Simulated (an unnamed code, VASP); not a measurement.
## MgSi: VASP beside the unnamed code

INCAR

```
SYSTEM = MgSi
PREC = Accurate
ENCUT = 520
EDIFF = 1E-6
ISMEAR = -1
SIGMA = 0.05
LREAL = .False.
LASPH = .True.
NELM = 100
ALGO = Normal
ISIF = 2
LWAVE = .False.
LCHARG = .True.
GGA = PE
LELF = .True.
LVHAR = .True.
```

The input KPOINTS:

```
regular mesh
0
Gamma
  9 9 7
  0 0 0
```

Contents of POSCAR:

```
MgSi
1.0
    3.0247297600      0.0000000000      0.0000000000
    0.0000000000      3.0247297600      0.0000000000
    0.0000000000      0.0000000000      4.1034270000
Si Mg
1 1
Direct
    0.5000000000      0.5000000000      0.5000000000
    0.0000000000      0.0000000000      0.0000000000
```

input.yaml

```yaml
crystal:
  lattice:
    - [3.02472976, 0.0, 0.0]
    - [0.0, 3.02472976, 0.0]
    - [0.0, 0.0, 4.103427]
  atoms:
    - { symbol: Si, position: [0.5, 0.5, 0.5] }
    - { symbol: Mg, position: [0.0, 0.0, 0.0] }
hamiltonian:
  xc: pbe
  pseudopotentials: { kind: paw }
kpoints:
  mp_grid: { grid: [9, 9, 7] }
scf:
  occupations: { method: fermi_dirac, width: 0.05 }
output:
  forces: true
  stress: true
  eigenvalues: true
```

Change from the starting cell: strain = 0.04.

Alike in both runs: task single point; functional PBE; k mesh 9 × 9 × 7; occupations fermi-dirac, width 0.05 eV; no spin polarisation.

|  | VASP | unnamed code |
| --- | --- | --- |
| version | VASP 6.6.1 | unnamed code |
| potentials or method | VASP PAW PBE potentials, release 64 (Si, Mg) | unnamed-code PAW |
| plane-wave cutoff (eV) | 520 | 420 |
| valence electrons in the cell | 6 | 14 |

VASP gave:

- gap on the k mesh at the Fermi level (eV): none
- pressure (GPa): -4.1
- largest component of the traceless stress (GPa): 2.17

Task: What did the unnamed code give for the same quantities?

Result: gap on the k mesh at the Fermi level (eV): none; pressure (GPa): -3.9; largest component of the traceless stress (GPa): 2.15.

A gap of «none» marks a metal or a gap that the smearing closes. The two sets of potentials don't hold the same shells in valence.

Cost of the runs:

|  | VASP | unnamed code |
| --- | --- | --- |
| wall time | not given | 0.75 s |
| run on | 1 core | 2 threads |
| processor | AMD EPYC 7R43 (Zen 3) | Arm Neoverse V2 |
| launch command | `mpirun -np 1 vasp_std > vasp.out` | `dft run input.yaml --threads 2 --pin off --max-ram 5632MiB --backend cpu --events-out ev --progress --plain --runs-dir out` |

Each time is that of a single run on a shared host, so it is rough. A run may also have computed things that aren't shown. The unnamed code was a development build. These times show the scale of the cost.
